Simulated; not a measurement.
Level of theory: DFT PBE, scalar-relativistic, plane waves, PAW. All cells share a 420 eV cutoff and Γ-centred k meshes spaced at most about 0.3 Å⁻¹ (about 0.25 or finer for metals, 2π included). No spin polarisation in the final relaxations.

These are static total energies at zero pressure.

Two relaxed structures of Ta₂H:

1.

Space group C2/m (No. 12). a = 4.869 Å, b = 3.255 Å, c = 4.906 Å, α = 90.00°, β = 96.74°, γ = 90.00°
| atom | site | symmetry | x | y | z |
| --- | --- | --- | --- | --- | --- |
| Ta | 4i | m | 0.2336 | 0.0000 | 0.2628 |
| H | 2b | 2/m | 0.5000 | 0.0000 | 0.0000 |

2.

Space group C222 (No. 21). a = 3.424 Å, b = 4.770 Å, c = 4.799 Å, α = 90.00°, β = 90.00°, γ = 90.00°
```tsv
atom	site	symmetry	x	y	z
Ta	4k	..2	0.2500	0.2500	0.2643
H	2a	222	0.0000	0.0000	0.0000
```

Question: Which form is favoured at zero pressure, and by what margin per atom?

Answer: Cell 2 is lower, by 64 meV/atom. Cell 1 has space group C2/m (No. 12), 12.9 Å³/atom and no gap on its mesh; cell 2 has space group C222 (No. 21), 13.1 Å³/atom and no gap. Counting H atoms around Ta (those within 1.25 times the shortest such distance or 1.15 times the sum of covalent radii; a plus sign parts nearer from farther groups), cell 1 has Ta 1+2 and cell 2 has Ta 2. In cell 1, Ta is surrounded by 1 H at 1.93 Å, 2 H at 2.29 Å and 13 Ta at 2.83–3.44 Å; around H lie 2 Ta at 1.93 Å and 4 Ta at 2.29 Å. In cell 2, around Ta lie 2 H at 1.94 Å, 8 Ta at 2.84–3.06 Å, 2 H at 3.10 Å and 6 Ta at 3.29–3.48 Å; H has 4 Ta at 1.94 Å. Origin: cell 1 is a Materials Project cell, relaxed; cell 2 is a Materials Project cell, relaxed.

These runs have no spin–orbit coupling, which can matter for Ta. With hydrogen, zero-point motion can shift such differences by 10 meV/atom or more. A magnetic state wasn't ruled out in cells without spin, among them C2/m, C222.

Run times: of two of the runs behind this (PBE cell relaxation; inputs of 3 atoms), the shorter needed 3.5 min of wall time and the longer 4.6 min, on one thread of Intel Xeon Platinum 8259CL (Skylake/Cascade Lake). Launch command: `dft run input.yaml --threads 1 --pin off --max-ram 2560MiB --backend cpu --events-out ev --progress --plain --runs-dir out`. The hosts were shared, and the program was a development build.
